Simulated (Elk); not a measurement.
Files that Elk wrote for Ca, in atomic units. Method: Elk 11.2.3 with local patches, DFT, PBE, all-electron APW+lo, Dirac cores, scalar-relativistic bands.

```
CELL_PARAMETERS angstrom
1.97128 -3.39549 0.00000
1.97128 3.39549 0.00000
0.00000 0.00000 6.50911
ATOMIC_POSITIONS crystal
Ca 0.83559 0.16441 0.25000
Ca 0.16441 0.83559 0.75000
```

Structure from Materials Project entry mp-132 (possibly hypothetical), not relaxed further.

Settings: a Γ-centred 9×9×5 k mesh, Fermi–Dirac smearing of 0.0544 eV, R·Kmax = 8 on the mean sphere radius, lmax = 10, no spin polarisation; local orbitals for empty d or f shells were added to the species files; no run of a second program bears this one out, and levels, gaps and moments can depend on Elk's basis and start.

EFG.OUT

```
(electric field gradient tensor is in Cartesian coordinates)
Species :    1 (Ca), atom :    1
 EFG tensor :
 -0.1917690991E-01  0.1926323155E-16 -0.8074348304E-17
  0.1926323155E-16 -0.2766161657E-01  0.3417826751E-16
 -0.8074348304E-17  0.3417826751E-16  0.4683852647E-01
 trace :  -0.3538835891E-15
 eigenvalues :
 -0.2766161657E-01 -0.1917690991E-01  0.4683852647E-01
Species :    1 (Ca), atom :    2
 EFG tensor :
 -0.1917690991E-01  0.2323731118E-16 -0.2281140180E-16
  0.2323731118E-16 -0.2766161657E-01  0.5555696500E-16
 -0.2281140180E-16  0.5555696500E-16  0.4683852647E-01
 trace :  -0.5273559367E-15
 eigenvalues :
 -0.2766161657E-01 -0.1917690991E-01  0.4683852647E-01
```

EVALCORE.OUT

```
Species :    1 (Ca), atom :    1
 n =  1, l =  0, k =  1 :   -144.8247113    
 n =  2, l =  0, k =  1 :   -14.92594131    
 n =  2, l =  1, k =  1 :   -12.09033035    
 n =  2, l =  1, k =  2 :   -11.95480954    
Species :    1 (Ca), atom :    2
 n =  1, l =  0, k =  1 :   -144.8247113    
 n =  2, l =  0, k =  1 :   -14.92594131    
 n =  2, l =  1, k =  1 :   -12.09033035    
 n =  2, l =  1, k =  2 :   -11.95480954
```

LINENGY.OUT

```
Species : 1 (Ca), atom : 1
 APW functions :
  l = 0, energy derivative = 0 :   0.1500000000    
  l = 1, energy derivative = 0 :   0.1500000000    
  l = 2, energy derivative = 0 :   0.1500000000    
  l = 3, energy derivative = 0 :   0.1500000000    
  l = 4, energy derivative = 0 :   0.1500000000    
  l = 5, energy derivative = 0 :   0.1500000000    
  l = 6, energy derivative = 0 :   0.1500000000    
  l = 7, energy derivative = 0 :   0.1500000000    
  l = 8, energy derivative = 0 :   0.1500000000    
  l = 9, energy derivative = 0 :   0.1500000000    
  l = 10, energy derivative = 0 :   0.1500000000    
 local-orbital functions :
  l.o. = 1, l = 0, energy derivative = 0 :   0.1500000000    
  l.o. = 1, l = 0, energy derivative = 1 :   0.1500000000    
  l.o. = 2, l = 1, energy derivative = 0 :   0.1500000000    
  l.o. = 2, l = 1, energy derivative = 1 :   0.1500000000    
  l.o. = 3, l = 0, energy derivative = 0 :   0.1500000000    
  l.o. = 3, l = 0, energy derivative = 0 :   -1.434380686    
  l.o. = 4, l = 1, energy derivative = 0 :   0.1500000000    
  l.o. = 4, l = 1, energy derivative = 0 :  -0.7239305419    
  l.o. = 5, l = 2, energy derivative = 0 :   0.3000000000    
  l.o. = 5, l = 2, energy derivative = 1 :   0.3000000000    
  l.o. = 6, l = 2, energy derivative = 0 :   0.3000000000    
  l.o. = 6, l = 2, energy derivative = 1 :   0.3000000000    
  l.o. = 6, l = 2, energy derivative = 2 :   0.3000000000    
Species : 1 (Ca), atom : 2
 APW functions :
  l = 0, energy derivative = 0 :   0.1500000000    
  l = 1, energy derivative = 0 :   0.1500000000    
  l = 2, energy derivative = 0 :   0.1500000000    
  l = 3, energy derivative = 0 :   0.1500000000    
  l = 4, energy derivative = 0 :   0.1500000000    
  l = 5, energy derivative = 0 :   0.1500000000    
  l = 6, energy derivative = 0 :   0.1500000000    
  l = 7, energy derivative = 0 :   0.1500000000    
  l = 8, energy derivative = 0 :   0.1500000000    
  l = 9, energy derivative = 0 :   0.1500000000    
  l = 10, energy derivative = 0 :   0.1500000000    
 local-orbital functions :
  l.o. = 1, l = 0, energy derivative = 0 :   0.1500000000    
  l.o. = 1, l = 0, energy derivative = 1 :   0.1500000000    
  l.o. = 2, l = 1, energy derivative = 0 :   0.1500000000    
  l.o. = 2, l = 1, energy derivative = 1 :   0.1500000000    
  l.o. = 3, l = 0, energy derivative = 0 :   0.1500000000    
  l.o. = 3, l = 0, energy derivative = 0 :   -1.434380686    
  l.o. = 4, l = 1, energy derivative = 0 :   0.1500000000    
  l.o. = 4, l = 1, energy derivative = 0 :  -0.7239305419    
  l.o. = 5, l = 2, energy derivative = 0 :   0.3000000000    
  l.o. = 5, l = 2, energy derivative = 1 :   0.3000000000    
  l.o. = 6, l = 2, energy derivative = 0 :   0.3000000000    
  l.o. = 6, l = 2, energy derivative = 1 :   0.3000000000    
  l.o. = 6, l = 2, energy derivative = 2 :   0.3000000000
```

Q: Convert the first atom's largest eigenvalue in EFG.OUT to Vzz in SI units.

A: Elk prints second derivatives of an electron's potential energy, so Vzz = −(0.0468) × 9.7174×10²¹ V/m² = -0.46×10²¹ V/m².

Q: The reference level, the Fermi level, lies at 0.11126 Ha. How far below it, in eV, is the 1s level of the first atom?

A: 3943.9 eV.

Cost: the Elk run behind this (2 atoms in its input) took 2.3 min (wall time) on one thread of Arm Neoverse V1. The command was `OMP_NUM_THREADS=1 elk`. The host was shared, so the time is rough.
